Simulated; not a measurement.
Density of states of FeB4 (Pnnm, a = 4.519 Å, b = 5.279 Å, c = 3.006 Å, α = 90.00°, β = 90.00°, γ = 90.00°), in states per eV and primitive cell, averaged over bins of 0.3 eV. Level of theory: DFT PBE, scalar-relativistic, plane waves, PAW.

Settings: cutoff 420 eV, Γ-centred mesh 8×8×12 on the computed 10-atom cell, Gaussian smearing of 0.10 eV; no spin polarisation.

The cell is relaxed at this level. The states (both spins) are summed by tetrahedra on a 12×12×18 mesh at the self-consistent density. Energies are bin centres; the table starts no lower than −8 eV and ends at 6 eV, or lower where the solved bands end.

It is a metal at this level.

```tsv
E − E_F (eV)	total	Fe 3d	B 2p	B 2s	Fe 4s
-7.90	2.00	0.34	1.22	0.39	0.02
-7.60	2.23	0.37	1.42	0.38	0.03
-7.30	2.49	0.44	1.61	0.38	0.03
-7.00	2.81	0.57	1.80	0.38	0.03
-6.70	2.78	0.58	1.80	0.34	0.03
-6.40	3.00	0.66	1.96	0.32	0.03
-6.10	2.91	0.64	1.93	0.28	0.03
-5.80	3.43	0.81	2.30	0.27	0.03
-5.50	4.95	1.40	3.20	0.28	0.03
-5.20	5.00	1.52	3.17	0.23	0.03
-4.90	6.11	1.84	3.96	0.23	0.02
-4.60	7.37	2.23	4.85	0.21	0.01
-4.30	4.59	1.75	2.66	0.13	0.01
-4.00	3.81	1.69	1.99	0.10	0.01
-3.70	4.29	2.17	1.98	0.09	0.01
-3.40	4.68	2.63	1.89	0.10	0.01
-3.10	3.70	2.35	1.24	0.06	0.01
-2.80	2.71	1.86	0.76	0.05	0.01
-2.50	5.29	4.10	1.01	0.09	0.01
-2.20	5.44	4.30	1.00	0.06	0.01
-1.90	3.23	2.59	0.55	0.04	0.01
-1.60	0.65	0.45	0.17	0.01	0.00
-1.30	1.35	0.87	0.44	0.02	0.01
-1.00	3.80	2.84	0.85	0.06	0.01
-0.70	4.64	3.82	0.70	0.06	0.03
-0.40	1.47	0.93	0.48	0.04	0.01
-0.10	2.30	1.17	1.01	0.09	0.00
0.20	6.00	3.17	2.53	0.23	0.01
0.50	3.89	1.93	1.71	0.21	0.01
0.80	2.76	1.28	1.26	0.19	0.00
1.10	3.20	1.53	1.36	0.28	0.00
1.40	4.23	1.98	1.83	0.38	0.00
1.70	3.40	1.44	1.68	0.24	0.01
2.00	2.07	0.80	1.10	0.13	0.00
2.30	1.59	0.57	0.84	0.15	0.00
2.60	2.02	0.63	1.12	0.23	0.01
2.90	2.67	0.74	1.57	0.27	0.02
3.20	3.74	0.95	2.32	0.34	0.04
3.50	2.79	0.61	1.83	0.26	0.02
3.80	1.28	0.26	0.85	0.12	0.02
4.10	0.19	0.02	0.15	0.01	0.00
4.40	0.76	0.10	0.46	0.13	0.02
4.70	1.05	0.12	0.58	0.26	0.02
5.00	1.85	0.16	0.89	0.62	0.03
5.30	2.84	0.21	1.27	1.09	0.05
5.60	3.07	0.19	1.44	1.11	0.06
```

The columns after the total are the main Löwdin projections on the occupied valence shells of the potentials; 1 other is left out. The rest of the total lies in those, in shells that are empty in the free atom, which aren't projected, and between the atoms.

Spin polarisation was left out, and a magnetic state may lie lower.

A ferromagnetic start lost its moments in a first run, so spin was left out; other magnetic orders weren't tried.

Cost: 1 run of about 4.7 core-minutes, on Arm Neoverse V1 (shared hosts).